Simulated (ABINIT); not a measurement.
Runs of ABINIT 10.8.3 (patched build) on YSi. Symmetry: Cmcm, No. 63, orthorhombic system. The conventional cell has a = 4.287 Å, b = 10.568 Å, c = 3.834 Å, α = 90.00°, β = 90.00°, γ = 90.00°. Around Y (site symmetry m2m) lie 7 Si at 2.96 to 3.13 Å. Si (site symmetry m2m) is surrounded by 2 Si at 2.49 Å. The cell is a database's computed one.

| task | level | potentials or basis | cell | k mesh | bands in the sums | broadening (eV) | scissor shift (eV) | tensor components | gap on the mesh (eV) | pressure (GPa) | largest force (eV/Å) |
| --- | --- | --- | --- | --- | --- | --- | --- | --- | --- | --- | --- |
| single point | PBEsol | PseudoDojo NC SR PBEsol v0.4.1 standard | as given | 5 × 5 × 5 | - | - | - | - | none | (b) | 0.08 |
| single point | LDA-Teter | PseudoDojo NC SR LDA v0.4.1 standard | atoms moved at random | 5 × 5 × 5 | - | - | - | - | none | - | 0.78 |
| single point | LDA | PseudoDojo NC SR LDA v0.4.1 standard | as given | 5 × 5 × 5 | - | - | - | - | none | - | 0.11 |
| optical spectrum | PBEsol | PseudoDojo NC SR PBEsol v0.4.1 standard | as given | 8 × 8 × 8 | 27 | 0.2 | 0 | 11 × 22 × 33 | none | -3.2 | (a) |

Alike in all rows: no spin polarisation; cutoff (eV) 816; smearing fermi-dirac 0.05 eV.

Problem. Fill in the values left out.

Solution. (a) 0.04; (b) -3.1.

Caveats: the cutoff is short for stress, so the pressure is rough (some runs); the intraband (Drude) term is left out (some runs); spectra need much finer meshes, so this one isn't converged (some runs); independent-particle spectra lack excitons (some runs).

A k mesh can miss the band edges, and the runs leave out spin-orbit coupling on Y.

A gap of «none» marks a metal or a gap under the smearing width.

Time and hardware: 4 timed runs behind this (inputs of 4 atoms) took 72 s to 14 min of wall time each, on one thread of various Arm Neoverse and Intel Xeon processors. Of these: PBEsol single point, 72 s; LDA single point, 96 s; LDA-Teter single point, 3.2 min. The times give a sense of scale, and aren't a controlled comparison. The hosts were shared, so the times are rough.
